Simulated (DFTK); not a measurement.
# HgS (F-43m) in DFTK: reference runs

Aim: a first look at HgS with PBEsol, on the cell as given.

Program: DFTK 0.8.2. These are calculated values, not measurements. Logs are shortened: lines on timing, memory, paths and dates and some standing lists are left out, and cuts for length are marked.

## 1. Starting point

The structure is cubic, space group F-43m (No. 216). Conventional cell: a = 5.852 Å, b = 5.852 Å, c = 5.852 Å, α = 90.00°, β = 90.00°, γ = 90.00°. Around Hg (site symmetry -43m) lie 4 S at 2.53 Å. Around S (site symmetry -43m) lie 4 Hg at 2.53 Å.

Measurements of this composition are mostly on another form, of space group No. 152.

## 2. Single point, PBEsol

run.jl reads:

```julia
using DFTK
using PseudoPotentialData
using Unitful, UnitfulAtomic
using LinearAlgebra, Printf
include("save.jl")
disable_threading()

# lattice vectors are the columns
lattice = austrip(1u"Å") * [           0.0        2.92585        2.92585;
                  2.92585            0.0        2.92585;
                  2.92585        2.92585            0.0]
symbols   = [:Hg, :S]
positions = [[0.0, 0.0, 0.0],
             [0.75, 0.75, 0.75]]
pseudopotentials = PseudoFamily("dojo.nc.sr.pbesol.v0_4_1.standard.upf")
elements = Dict(s => ElementPsp(s, pseudopotentials) for s in unique(symbols))
atoms    = [elements[s] for s in symbols]

build_model(lattice, positions; symmetries=true) =
    model_DFT(lattice, atoms, positions;
              functionals=PBEsol(),
              temperature=austrip(0.05u"eV"),
              smearing=Smearing.FermiDirac(),
              symmetries)
Ecut  = 39.0  # hartree
kgrid = [8, 8, 8]
tol   = 1e-6
to_GPa = ustrip(uconvert(u"GPa", 1u"hartree/bohr^3"))

model = build_model(lattice, positions)
basis = PlaneWaveBasis(model; Ecut, kgrid)
display(basis)
scfres = self_consistent_field(basis;
                               tol,
                               nbandsalg=AdaptiveBands(model; n_bands_converge=18))
display(scfres.energies)
@printf "Fermi level: %.6f eV\n" ustrip(auconvert(u"eV", something(scfres.εF, NaN)))
forces = compute_forces_cart(scfres)
println("Forces (eV/Å)")
for (s, f) in zip(symbols, forces)
    @printf "%-3s %12.6f %12.6f %12.6f\n" s ustrip.(auconvert.(u"eV/Å", f))...
end
stress = compute_stresses_cart(scfres)
println("Stress (GPa)")
display(round.(stress * to_GPa; digits=4))
println("Levels at the first k-point (eV): ", round.(ustrip.(auconvert.(u"eV", scfres.eigenvalues[1][1:scfres.n_bands_converge])); digits=4))
save_scf!(scfres; forces, stress)
```

Potentials or basis: dojo.nc.sr.pbesol.v0_4_1.standard.upf (PBEsol).

The run is started by

```console
> julia --threads=1 run.jl  # save.jl only writes the numbers to a file and isn't shown; printed stress counts tension as positive; times include loading and compiling
```

The log of the run:

```text
PlaneWaveBasis discretization:

    Ecut                 : 39.0 Ha
    fft_size             : (45, 45, 45), 91125 total points
    kgrid                : MonkhorstPack([8, 8, 8])
    num.   red. kpoints  : 512
    num. irred. kpoints  : 43

    Discretized Model(gga_x_pbe_sol+gga_c_pbe_sol, 3D):
        lattice (in Bohr)    : [0         , 5.52906   , 5.52906   ]
                               [5.52906   , 0         , 5.52906   ]
                               [5.52906   , 5.52906   , 0         ]
        unit cell volume     : 338.05 Bohr³

        atoms                : HgS
        pseudopot. family    : PseudoFamily("dojo.nc.sr.pbesol.v0_4_1.standard.upf")

        num. electrons       : 26
        spin polarization    : none
        temperature          : 0.0018375 Ha
        smearing             : DFTK.Smearing.FermiDirac()

        terms                : Kinetic()
                               AtomicLocal()
                               AtomicNonlocal()
                               Ewald(nothing)
                               PspCorrection()
                               Hartree()
                               Xc(gga_x_pbe_sol, gga_c_pbe_sol)
                               Entropy()
n     Energy            log10(ΔE)   log10(Δρ)   Diag   Δtime
---   ---------------   ---------   ---------   ----   ------
  1   -177.5521530211                   -0.97    5.2    11.4s
  2   -177.5757797609       -1.63       -1.34    1.4    5.42s
  3   -177.5824582702       -2.18       -1.87    3.1    7.05s
  4   -177.5825063307       -4.32       -2.19    1.2    5.24s
  5   -177.5825247899       -4.73       -2.90    2.0    7.09s
  6   -177.5825260241       -5.91       -3.44    2.0    5.44s
  7   -177.5825261573       -6.88       -3.93    2.4    6.54s
  8   -177.5825261657       -8.08       -4.33    2.1    7.31s
  9   -177.5825261695       -8.42       -4.94    2.0    6.88s
 10   -177.5825261697       -9.73       -5.50    2.2    6.07s
 11   -177.5825261697      -10.84       -6.10    2.4    7.67s
Energy breakdown (in Ha):
    Kinetic             51.5152144
    AtomicLocal         -162.8276836
    AtomicNonlocal      7.4919249
    Ewald               -99.0885615
    PspCorrection       3.0182472
    Hartree             52.8910791
    Xc                  -30.5827242
    Entropy             -0.0000225

    total               -177.582526169721
Fermi level: 5.124500 eV
Forces (eV/Å)
Hg      0.000000     0.000000     0.000000
S       0.000000     0.000000     0.000000
Stress (GPa)
3×3 StaticArraysCore.SMatrix{3, 3, Float64, 9} with indices SOneTo(3)×SOneTo(3):
 -0.7029  -0.0      0.0
  0.0     -0.7029   0.0
  0.0      0.0     -0.7029
Levels at the first k-point (eV): [-109.4294, -57.7176, -57.7176, -57.7176, -8.2282, -2.0493, -2.0493, -2.0493, -1.1282, -1.1282, 4.5087, 5.0678, 5.0678, 5.0678, 10.9705, 10.9705, 10.9705, 14.7963]
```

Run time: 2.7 min. Hardware: 1 thread of Intel Xeon 6975P-C (Granite Rapids), shared host; peak memory 2 GiB.

Results:

* Free energy: -4832.2667 eV
* Pressure: 0.7 GPa
* Band gap on the k mesh: none (metal or under the smearing width)

Spin-orbit coupling is left out, which matters for the levels of Hg.
